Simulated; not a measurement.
**Ba$_{2}$NCl: distorted cells**

The calculation used DFT PBE, scalar-relativistic, plane waves, PAW.

Cutoff 420 eV; k points 9×9×9 on the computed 4-atom cell (Γ-centred); Gaussian smearing, width 0.02 eV; no spin polarisation.

Reference cell:

```xyz
4
Lattice="2.0661 1.1929 7.6479 -2.0661 1.1929 7.6479 0.0000 -2.3858 7.6479" Properties=species:S:1:pos:R:3 pbc="T T T"
Ba    0.0000    0.0000    5.3105
Ba    0.0000    0.0000   17.6333
N     0.0000    0.0000   11.4719
Cl    0.0000    0.0000    0.0000
```

Each variant moves atoms of this cell by the vectors given, if any (Å), and then applies a symmetric strain (tensor components, Cartesian axes). The reference cell isn't relaxed at this level. Energies are per atom at zero smearing, counted from the lowest variant. Pressure is positive in compression.

1. strain (xx yy zz yz xz xy, %) -2.22 -2.22 -5.22 0.00 0.00 0.00; moves: Ba1 (0.000, 0.000, -0.354); Ba2 (0.000, 0.000, 0.354)
2. strain (xx yy zz yz xz xy, %) 2.61 2.61 5.62 0.00 0.00 0.00; moves: Ba1 (0.000, 0.000, -0.042); Ba2 (0.000, 0.000, 0.042)
3. strain (xx yy zz yz xz xy, %) 3.11 2.27 5.69 -0.08 0.00 0.00; moves: Ba1 (0.000, 0.309, -0.172); Ba2 (0.000, -0.309, 0.172)
4. strain (xx yy zz yz xz xy, %) 0.46 6.01 -5.60 -3.46 -6.00 -4.81; moves: Ba1 (0.163, 0.094, -0.099); Ba2 (-0.163, -0.094, 0.099)
5. strain (xx yy zz yz xz xy, %) 7.71 7.71 -1.29 0.00 0.00 0.00; moves: Ba1 (0.000, 0.000, 0.085); Ba2 (0.000, 0.000, -0.085)
6. strain (xx yy zz yz xz xy, %) 4.98 4.98 -4.02 0.00 0.00 0.00; moves: Ba1 (0.000, 0.000, 0.085); Ba2 (0.000, 0.000, -0.085)

```json
{"result": "A", "ΔE (meV/atom)": "103.0", "P (GPa)": "2.80", "largest force (eV/Å)": "0.52", "gap on mesh (eV)": "0.86"}
{"result": "B", "ΔE (meV/atom)": "321.3", "P (GPa)": "9.42", "largest force (eV/Å)": "3.21", "gap on mesh (eV)": "1.26"}
{"result": "C", "ΔE (meV/atom)": "66.3", "P (GPa)": "-4.74", "largest force (eV/Å)": "0.85", "gap on mesh (eV)": "1.09"}
{"result": "D", "ΔE (meV/atom)": "72.6", "P (GPa)": "-1.35", "largest force (eV/Å)": "1.36", "gap on mesh (eV)": "0.80"}
{"result": "E", "ΔE (meV/atom)": "8.9", "P (GPa)": "-2.63", "largest force (eV/Å)": "0.74", "gap on mesh (eV)": "0.99"}
{"result": "F", "ΔE (meV/atom)": "0.0", "P (GPa)": "-3.53", "largest force (eV/Å)": "0.15", "gap on mesh (eV)": "1.39"}
```

Q: Which variant gave which result?

A: A is 4, B is 1, C is 5, D is 3, E is 6, F is 2.

Spin-orbit coupling is left out, which matters for the bands of heavy elements. An odd mesh misses points on the zone edge, so a gap read on it can be too wide.

Run times: 6 timed runs behind this (PBE single point; inputs of 4 atoms) took 10 to 32 s of wall time each (median 15 s), on one thread (processor not recorded). Launch command: `dft run input.yaml --threads 1 --pin off --max-ram 1331MiB --backend cpu --events-out ev --progress --plain --runs-dir out`. The program was a development build.
